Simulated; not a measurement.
# One relaxed cell of Ba₄Sb₂O at several levels

A database entry relaxed whole under PBEsol at zero pressure (I4/mmm, No. 139):

```yaml
crystal:
  lattice:
    - [-2.60092, 2.60092, 9.03817]
    - [2.60092, -2.60092, 9.03817]
    - [2.60092, 2.60092, -9.03817]
  atoms:
    - { symbol: Ba, position: [0.32948, 0.32948, 0.00000] }
    - { symbol: Ba, position: [0.67052, 0.67052, 0.00000] }
    - { symbol: Ba, position: [0.50000, 0.00000, 0.50000] }
    - { symbol: Ba, position: [0.00000, 0.50000, 0.50000] }
    - { symbol: Sb, position: [0.13759, 0.13759, 0.00000] }
    - { symbol: Sb, position: [0.86241, 0.86241, 0.00000] }
    - { symbol: O, position: [0.50000, 0.50000, 0.00000] }
```

Its volume is 34.94 Å³ an atom, +4.1 % against the entry's 33.55, a cell as deposited in COD (1996).

Single points on this cell with plane-wave PAW DFT (hybrids 420 eV; fermi-dirac occupations of width 0.020 eV; no moments): HSE06 on a 4×4×4 Γ-centred mesh; PBE0 on a 4×4×4 Γ-centred mesh. A PBEsol run on the same cell placed the band edges, to judge whether these meshes hold them.

How do gap, pressure and charges move from level to level?

The runs give:

```
level  gap (eV), or kind  pressure (GPa)  Bader charge of Ba (e)  Bader charge of Sb (e)  Bader charge of O (e)
HSE06               1.11             1.5                   +1.32                   -1.89                  -1.50
 PBE0               1.72             1.5                   +1.32                   -1.90                  -1.50
```

PBE0 keeps its exact exchange at long range, where HSE06 screens it, and its gap is wider by 0.61 eV on their common mesh. Under PBEsol spin-orbit coupling moves the gap by -0.19 eV, which both lack.

Caveats: the relaxation kept the start's symmetry; HSE06 is read on its mesh and at the zone's corners, PBE0 on its mesh alone; the relaxed cell lies far from the entry, by an error of the functional or of the entry; hybrid pressures are good to a few tenths of a GPa; pressure is positive in compression.

Run times: 5 timed runs behind this (inputs of 7 atoms) took 38 s to 9.7 min of wall time each (median 3.6 min), on 2 threads of Intel Xeon Platinum 8488C (Sapphire Rapids). Launch command: `dft run input.yaml --threads 2 --pin off --max-ram 5632MiB --backend cpu --events-out ev --progress --plain --runs-dir out`. The hosts were shared, and the program was a development build.
